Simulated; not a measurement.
Input file:

```yaml
crystal:
  lattice:
    - [-3.0329416324, 3.0329416324, 4.8245994831]
    - [3.0329416324, -3.0329416324, 4.8245994831]
    - [3.0329416324, 3.0329416324, -4.8245994831]
  atoms:
    - { symbol: Ge, position: [0.5, 0.5, 0.0] }
    - { symbol: Ge, position: [0.25, 0.75, 0.5] }
    - { symbol: Se, position: [0.3750200178, 0.8588378767, -0.0161602697] }
    - { symbol: Se, position: [0.1411621233, 0.1250018536, 0.5161821411] }
    - { symbol: Se, position: [0.8749981464, 0.3911802875, 1.0161602697] }
    - { symbol: Se, position: [0.6088197125, 0.6249799822, 0.4838178589] }
basis:
  ecutwfc: 420
kpoints:
  mp_grid: { grid: [6, 6, 6] }
hamiltonian:
  xc: pbe
scf:
  occupations: { method: gaussian, width: 0.02 }
output:
  forces: true
  stress: true
  eigenvalues: true
relax:
  adjacent_minimum: "off"
  f_tol: 0.01
  max_steps: 80
  cell: { stress_tol: 0.05 }
```

Command:
```bash
dft run input.yaml --threads 4 --pin off --max-ram 9216MiB --backend cpu --events-out ev --progress --plain --runs-dir out
```

Level of theory: DFT PBE, scalar-relativistic, plane waves, PAW.

Part of what the program printed, abridged (final results; tables in files aren't shown):

```
SCF 2 converged in 5 iterations: F = -30467.831237 eV  dr2 = 1.49e-11
SCF converged after 5 iterations
Free energy (F): -30467.831237 eV
Harris-Foulkes:  -30467.831237 eV  (|F-HF|=1.46e-11)
Internal energy: -30467.831237 eV  (E = F + TS)
E sigma→0 (E₀):  -30467.831237 eV
Fermi energy:    5.724200 eV
--- Per-component energies (eV) ---
  E_band       = -2087.264149
  E_kinetic    = 691.061392
  E_local      = -16754.426705  (includes V_loc(G=0)·N_el)
  E_nonlocal   = -1543.202958
  E_hartree    = 7895.132240
  E_xc         = -564.683978
  E_vxc        = -517.347777  (∫ρ·V_xc dr)
  E_paw        = -11687.063834  (= ΣΔE_a)
  E_vpaw       = 246.388845  (= ΣTr[D̂ρ^β])
  E_aug_tail   = -0.001696  (compensation charges beyond the density's cutoff)
  E_ewald      = -8504.645699
  E_smearing   =  0.000000  (= −TS)
--- Forces (eV/Å), atoms counted from 1 ---
  atom   1  Ge     0.00000000     0.00000000     0.00000000
  atom   2  Ge     0.00000000     0.00000000     0.00000000
  atom   3  Se     0.00003668    -0.00008080    -0.00019953
  atom   4  Se    -0.00008080    -0.00003668     0.00019953
  atom   5  Se    -0.00003668     0.00008080    -0.00019953
  atom   6  Se     0.00008080     0.00003668     0.00019953
--- Stress (GPa, compression-positive) ---
        0.018428       0.000000       0.000000
        0.000000       0.018428       0.000000
        0.000000       0.000000       0.016008
  P = ⅓ Tr σ = 0.0176 GPa (0.176 kbar)
--- Band table (eV; the first three rows and the last of 36) ---
  k-point 0: bands = ["-42.1205", "-42.1204", "-42.1204", "-42.1201", "-42.1197", "-42.1194", "-42.1193", "-42.1193", "-41.9700", "-41.9698", "-41.9698", "-41.9697", "-41.9141", "-41.9140", "-41.9140", "-41.9140", "-41.8829", "-41.8829", "-41.8829", "-41.8829", "-19.7401", "-19.7323", "-19.7323", "-19.7296", "-19.7210", "-19.7210", "-19.7036", "-19.7012", "-19.7003", "-19.6969", "-8.9298", "-7.1636", "-7.1636", "-6.8102", "-3.9385", "-0.8839", "0.6216", "0.6216", "1.4658", "1.8438", "3.2336", "3.2336", "3.3311", "4.5473", "4.5473", "4.9048", "6.5884", "7.3960", "7.7060", "9.2974", "9.2974", "9.8613", "11.4557", "11.7067", "11.7067", "12.7005"]
  k-point 1: bands = ["-42.1205", "-42.1204", "-42.1203", "-42.1202", "-42.1196", "-42.1194", "-42.1194", "-42.1193", "-41.9700", "-41.9698", "-41.9698", "-41.9698", "-41.9141", "-41.9140", "-41.9140", "-41.9140", "-41.8829", "-41.8829", "-41.8828", "-41.8828", "-19.7397", "-19.7333", "-19.7315", "-19.7287", "-19.7217", "-19.7216", "-19.7034", "-19.7007", "-19.7005", "-19.6970", "-8.8217", "-7.3184", "-7.1907", "-6.8664", "-3.7400", "-1.1983", "0.7268", "0.9176", "1.6383", "1.7607", "3.2536", "3.2609", "3.5252", "4.1052", "4.4711", "4.6442", "7.0164", "7.4519", "8.1200", "9.1119", "9.4158", "9.9066", "11.0027", "11.2133", "12.3076", "12.4460"]
  k-point 2: bands = ["-42.1205", "-42.1204", "-42.1203", "-42.1202", "-42.1196", "-42.1194", "-42.1194", "-42.1194", "-41.9699", "-41.9698", "-41.9698", "-41.9698", "-41.9141", "-41.9140", "-41.9140", "-41.9140", "-41.8830", "-41.8829", "-41.8828", "-41.8828", "-19.7387", "-19.7352", "-19.7294", "-19.7271", "-19.7236", "-19.7231", "-19.7028", "-19.7011", "-19.6997", "-19.6976", "-8.5223", "-7.6742", "-7.2225", "-7.0213", "-3.2407", "-1.8517", "1.0887", "1.3524", "1.5805", "2.0117", "2.8239", "3.2973", "3.9343", "4.1294", "4.3763", "4.4753", "7.0245", "7.1876", "8.5487", "9.1206", "9.3939", "9.7822", "10.1565", "11.3634", "12.0722", "12.4278"]
  k-point 35: bands = ["-42.1204", "-42.1204", "-42.1203", "-42.1203", "-42.1195", "-42.1195", "-42.1194", "-42.1194", "-41.9699", "-41.9699", "-41.9698", "-41.9698", "-41.9141", "-41.9141", "-41.9140", "-41.9140", "-41.8829", "-41.8829", "-41.8829", "-41.8829", "-19.7348", "-19.7347", "-19.7335", "-19.7335", "-19.7197", "-19.7197", "-19.7024", "-19.7023", "-19.6988", "-19.6987", "-8.0974", "-8.0972", "-7.2170", "-7.2170", "-2.4750", "-2.4749", "1.3409", "1.3409", "2.7986", "2.7988", "2.8923", "2.8923", "3.1377", "3.1380", "4.5402", "4.5402", "6.5437", "6.5438", "7.9633", "7.9633", "9.4666", "9.4669", "11.5250", "11.5250", "11.7247", "11.7252"]
--- Relaxed structure (1 steps of the walk, 1 accepted, 1 SCFs on fresh bases) ---
  F+E_penalty+E_count = -30467.83123747 eV   max|allowed force component| = 1.995e-4 eV/Å   (the final SCF, on the basis selected at the relaxed cell)
  cell:  # Å, volume = 177.5208 Å³
    - [-3.0329416324, 3.0329416324, 4.8245994831]
    - [3.0329416324, -3.0329416324, 4.8245994831]
    - [3.0329416324, 3.0329416324, -4.8245994831]
  atoms:
    - { symbol: Ge, position: [0.5, 0.5, 0.0] }
    - { symbol: Ge, position: [0.25, 0.75, 0.5] }
    - { symbol: Se, position: [0.37502001, 0.8588378767, -0.01616026] }
    - { symbol: Se, position: [0.14116212, 0.12500185, 0.5161821411] }
    - { symbol: Se, position: [0.87499814, 0.3911802875, 1.01616026] }
    - { symbol: Se, position: [0.6088197125, 0.62497998, 0.48381785] }
```

The relaxation met its thresholds.

Time: 20 s on 4 threads of Arm Neoverse V1, on a shared host, peak memory 0.67 GiB.